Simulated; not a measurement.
**LaSbO₄: which input changes reach the field gradients?**

Cell: a computed structure from the Materials Project (it need not be an observed phase).

```cif
data_LaSbO4
_symmetry_space_group_name_H-M 'P2_1/c'
_symmetry_Int_Tables_number 14
_cell_length_a 5.4106
_cell_length_b 5.0861
_cell_length_c 13.6232
_cell_angle_alpha 90.000
_cell_angle_beta 109.264
_cell_angle_gamma 90.000
loop_
_atom_site_label
_atom_site_type_symbol
_atom_site_symmetry_multiplicity
_atom_site_Wyckoff_symbol
_atom_site_fract_x
_atom_site_fract_y
_atom_site_fract_z
La La 4 e 0.3452 0.8033 0.3363
Sb Sb 4 e 0.0817 0.7515 0.0694
O9 O 4 e 0.2438 0.4361 0.0266
O13 O 4 e 0.0083 0.6025 0.1874
O17 O 4 e 0.8641 0.0720 0.0559
O21 O 4 e 0.4138 0.8762 0.1665
```

One atom of each set is listed.

Reference run. Level of theory: DFT, PBE, plane waves and PAW, scalar-relativistic, 420 eV cutoff, Γ-centred 5×5×2 k-points, Fermi–Dirac smearing 0.02 eV.

It gives V_zz (10²¹ V/m²) La 10.22 (η 0.86), O13 8.75 (η 0.09), Sb 3.57 (η 0.84), among others. Each of these runs changes the input as listed (caps on SCF iterations aside):

A. basis.ecutwfc: not typed → 40.4 Ry; crystal.symmetry: not typed → {detect: false}
B. hamiltonian.hubbard: not typed → {sites: [{species: La, l: f, u_eff: 2.0}], double_counting: fll}

Task: Which of these changes matter for the gradients?

Result: 

```tsv
run	La V_zz (η)	O13 V_zz (η)	Sb V_zz (η)	largest change of a gradient tensor, all atoms	note
A	10.21 (0.86)	8.77 (0.09)	3.57 (0.84)	0.03	converged
B	10.23 (0.87)	8.82 (0.09)	3.58 (0.85)	0.12	converged
```

Run B moves them most, on La (V_zz from 10.22 to 10.23).

In run A the shift comes from basis.ecutwfc: the other keys steer the path to self-consistency or leave the density as it is.

On the reference run: At this cell the principal stresses reach 5 GPa in size with PBE, which can matter for small gradients. The largest force is 0.5 eV/Å, so the atoms aren't at the calculated equilibrium and relaxing them would move these values. Without spin–orbit coupling (the program notes it for La and Sb) the gradients can shift by some per cent, and by up to a factor of two, as the program warns. With these PAW files V_zz is typically within 2 to 3 % of all-electron values, but misses above 10 % occur on Sb.

Timing: 3 timed runs behind this (inputs of 24 atoms) took 3 to 8.8 min of wall time each, on one thread of Intel Xeon at 2.5 GHz (Skylake/Cascade Lake). Launch command: `dft run input.yaml --threads 1 --pin off --max-ram 3072MiB --backend cpu --events-out ev --progress --plain --runs-dir out`. The hosts were shared with other jobs. The program was a development build.
